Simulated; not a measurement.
Two states of CrF$_{3}$

```
Cr F
1.0
     2.50888    1.44850    4.43253
    -2.50888    1.44850    4.43253
     0.00000   -2.89701    4.43253
Cr F
2 6
Direct
  0.00000 0.00000 0.00000
  0.50000 0.50000 0.50000
  0.86530 0.63470 0.25000
  0.25000 0.86530 0.63470
  0.63470 0.25000 0.86530
  0.13470 0.36530 0.75000
  0.75000 0.13470 0.36530
  0.36530 0.75000 0.13470
```

Level: PBE, with U_eff = 2.3 eV on Cr d (all-electron-ortho-atomic projectors); 420 eV; 5×5×5 Γ-centred mesh; cold occupations (width 0.0593 eV); the program, fixed geometry.

State A: Cr1 up, Cr2 down (collinear spin). State B: Cr1 up, Cr2 up (collinear spin).

Problem. Compare the two self-consistent states.

Solution. State A is lower by 2.6 meV an atom at zero smearing.

```csv
state,free energy (meV/atom),largest moment in a small sphere (μB),net moment (μB/cell),gap on mesh (eV),pressure (GPa),largest force (eV/Å)
A,0.0,2.37,0.00,3.00,4.1,0.16
B,2.6,2.40,6.00,2.16,4.5,0.22
```

Origin: a database entry at a rescaled volume. Caveats: an odd or shifted mesh can miss the band edges, so this level's true gap may be smaller.

Time and hardware: of two timed runs behind this (inputs of 8 atoms), the shorter took 65 s of wall time and the longer 80 s, on one thread (processor not recorded). The program was a development build.
